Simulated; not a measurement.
Input and command of a calculation (plane waves; scalar-relativistic PAW potentials unless the input names others):

```yaml
crystal:
  lattice:
    - [3.2443685439, 0.0, 0.0]
    - [-1.622184272, 2.8097055782, 0.0]
    - [0.0, 0.0, 2.92496633]
  atoms:
    - { symbol: Mo, position: [0.0, 0.0, 0.0] }
    - { symbol: P, position: [0.3333333333, 0.6666666667, 0.5] }
basis:
  ecutwfc: 420
kpoints:
  mp_grid: { grid: [15, 15, 14], kspacing: 0.3 }
hamiltonian:
  xc: pbe
scf:
  occupations: { method: gaussian, width: 0.1 }
  max_iter: 60
output:
  forces: true
  eigenvalues: true
  stress: true
```

```bash
dft run input.yaml --threads 1 --pin off --max-ram 1331MiB --backend cpu --events-out ev --progress --plain --runs-dir out
```

Question: Will this input run?

Answer: The program refuses it, because of a mesh typed together with a spacing (kpoints.mp_grid.kspacing: not typed → 0.3). Without that key it is accepted.

Abridged log:
```
Error: invalid value for `kpoints.mp_grid.kspacing`: mutually exclusive with `grid` — set one or the other
```